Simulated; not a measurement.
## YN: equation of state with LDA

Crystal: YN.

```
Y N
1.0
     0.00000    2.64799    2.64799
     2.64799    0.00000    2.64799
     2.64799    2.64799    0.00000
Y N
1 1
Direct
  0.00000 0.00000 0.00000
  0.25000 0.25000 0.25000
```

The cell comes from a database or a generator and needn't be the stable form of this composition.

* Program: an electronic-structure code
* Task: equation of state
* Functional: LDA
* Potentials or basis: built-in PAW
* Cutoff: 420 eV
* Density cutoff: 1680 eV
* k mesh: 9 × 9 × 9
* Occupations: fermi-dirac, width 0.05 eV
* Spin: no spin polarisation

```yaml
Equilibrium_volume: "17.43 Å³/atom (rough: see the caveat)"
Bulk_modulus: 126 GPa (rough)
```

Energy against volume, from the lowest point:
| volume (Å³/atom) | energy (meV/atom) |
| --- | --- |
| 17.453 | 0.00 |
| 17.825 | 3.40 |
| 18.196 | 12.44 |
| 18.567 | 26.47 |
| 18.939 | 45.03 |
| 19.310 | 67.77 |
| 19.681 | 94.15 |

All runs of the series together: 7.4 s on 2 threads of Arm Neoverse V1, with other jobs on the host.

Caveat: the minimum lies near or beyond the end of the volumes run.
